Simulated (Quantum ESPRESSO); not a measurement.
The system is SrC2.

```
Sr C
1.0
    -2.05715    2.05715    3.38300
     2.05715   -2.05715    3.38300
     2.05715    2.05715   -3.38300
Sr C
1 2
Cartesian
  0.0000 0.0000 0.0000
  0.0000 0.0000 3.9784
  0.0000 0.0000 2.7876
```

| Quantity | Value |
| --- | --- |
| Program | Quantum ESPRESSO 7.5 |
| Task | single point |
| Functional | PBE |
| Potentials or basis | SSSP 1.3 efficiency PBE |
| Cutoff | 748 eV |
| Density cutoff | 5987 eV |
| k mesh | 9 × 9 × 9 |
| Occupations | fermi-dirac, width 0.05 eV |
| Spin | no spin polarisation |

On this cell: pressure 7.2 GPa; largest force 6.667 eV/Å; band gap on the k mesh 1.97 eV, indirect (least direct gap 2.72 eV).

The same run follows on a disturbed copy (atoms moved at random, drawn with an rms of 0.05 Å):

```
CELL_PARAMETERS angstrom
-2.05715 2.05715 3.38300
2.05715 -2.05715 3.38300
2.05715 2.05715 -3.38300
ATOMIC_POSITIONS crystal
Sr 0.00045 0.99158 0.99842
C 0.60007 0.59462 0.01643
C 0.42656 0.42305 0.01858
```

Question: What does the disturbed cell give?

Answer: The energy moves by +43.0 meV/atom; pressure 9.1 GPa; largest force 8.678 eV/Å; band gap on the k mesh 2.03 eV, indirect (least direct gap 2.77 eV).

Forces on the atoms (eV/Å):
```
Sr   0.110  0.069  0.125
C   -0.104 -0.036  8.553
C   -0.006 -0.033 -8.678
```

Stress tensor (GPa, compression positive):
```
-0.12  0.07 -0.29
 0.07 -0.11 -0.03
-0.29 -0.03 27.45
```

Caveats: an odd mesh through Γ misses points on the zone boundary, where band edges often lie; forces of over 1 eV/Å show positions far from the minimum, so gaps and moduli don't describe the material at rest (some runs).

Of two timed runs behind this (PBE single point; inputs of 3 atoms), the shorter took 64 s of wall time and the longer 4.4 min, on one thread of Arm Neoverse V1. Launch command of the longer: `OMP_NUM_THREADS=1 pw.x -in pw.in > pw.out`. The hosts were shared with other jobs.
